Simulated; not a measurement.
All cells below were computed with r2SCAN (plane-wave PAW, no spin polarisation, atoms fixed as given).

Problem. Which of them gave these results: gap on the mesh 3.43 eV, pressure 0.7 GPa, largest force 0.10 eV/Å, largest positive Bader charge +2.47 e?
A.
BaTiO3 (500 eV, 5×5×6 mesh on the cell that ran, as a rule the primitive one, cold 0.0241 eV)
```cif
data_structure
_symmetry_space_group_name_H-M 'Amm2'
_symmetry_Int_Tables_number 38
_cell_length_a 4.0292
_cell_length_b 5.7360
_cell_length_c 5.7527
_cell_angle_alpha 90.000
_cell_angle_beta 90.000
_cell_angle_gamma 90.000
_cell_volume 132.96
loop_
_atom_site_label
_atom_site_type_symbol
_atom_site_symmetry_multiplicity
_atom_site_Wyckoff_symbol
_atom_site_fract_x
_atom_site_fract_y
_atom_site_fract_z
_atom_site_occupancy
Ba1 Ba 2 a 0.00000 0.00000 0.00000 1
Ti1 Ti 2 b 0.50000 0.50000 0.01240 1
O1 O 2 a 0.00000 0.50000 0.98740 1
O2 O 4 e 0.50000 0.25670 0.24854 1
```
B.
ThBr4 (500 eV, 5×5×5 mesh on the cell that ran, as a rule the primitive one, fermi-dirac 0.1 eV)
```
Th Br
1.0
    -4.48248    4.48248    3.99664
     4.48248   -4.48248    3.99664
     4.48248    4.48248   -3.99664
Th Br
2 8
Cartesian
  4.4825 -2.2412 2.9975
  0.0000 6.7237 0.9992
  4.4825 0.5469 2.3660
  1.6944 2.2412 4.3643
  4.4825 3.9356 2.3660
  -1.6944 2.2412 4.3643
  0.0000 3.9356 1.6306
  6.1769 2.2412 -0.3677
  0.0000 0.5469 1.6306
  2.7881 2.2412 -0.3677
```
C.
ScB2 (500 eV, 12×12×9 mesh on the cell that ran, as a rule the primitive one, gaussian 0.0836 eV)
Space group P6/mmm (No. 191). a = 3.198 Å, b = 3.198 Å, c = 3.573 Å, α = 90.00°, β = 90.00°, γ = 120.00°
```tsv
atom	site	symmetry	x	y	z
Sc	1a	6/mmm	0.0000	0.0000	0.0000
B	2d	-6m2	0.3333	0.6667	0.5000
```

Solution. B. The others gave ScB2: no gap, -8.8 GPa; BaTiO3: gap 2.18 eV, -6.2 GPa.

Origins: ScB2, a database entry at a rescaled volume; BaTiO3, a database entry at a rescaled volume; ThBr4, a database entry at a rescaled volume. Caveats for one or more cells: no spin-orbit coupling, which can shift this gap by tenths of an eV.

Cost: 3 timed runs behind this (inputs of 3 to 10 atoms) took 21 s to 2.3 min of wall time each, on one thread (processor not recorded). The program was a development build.
